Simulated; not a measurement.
TiS2: band structure with revPBE

Crystal: TiS2.

```xyz
3
Lattice="3.4120 0.0000 0.0000 -1.7060 2.9549 0.0000 0.0000 0.0000 5.6950" Properties=species:S:1:pos:R:3 pbc="T T T"
Ti    0.0000    0.0000    0.0000
S     1.7060    0.9850    4.2713
S     0.0000    1.9699    1.4238
```

- Program: an electronic-structure code
- Task: band structure
- Functional: revPBE
- Potentials or basis: all-electron LAPW, inner shells corrected to Dirac's equation
- Cutoff: 251 eV (chosen from the basis error)
- Basis error allowed: 0.001 eV/atom
- k mesh: 9 × 9 × 5
- Occupations: fermi-dirac, width 0.15 eV
- Spin: collinear spin, program default start, total moment locked
- Fixed moment: 0 μB
- Search for lower states: off

```
Largest force   : 0.068 eV/Å
Absolute moment : 0.00 μB per cell
```

Forces in eV/Å, atoms in the order of the input:
```
Ti   0.000  0.000  0.000
S    0.000  0.000  0.068
S    0.000  0.000 -0.068
```

Wall time 13 s on 2 threads of AMD EPYC 7R43 64-Core Processor (Zen 3), with other jobs on the host, peak memory 0.54 GiB.

Caveat: the total moment is fixed, so each spin has its own Fermi level.
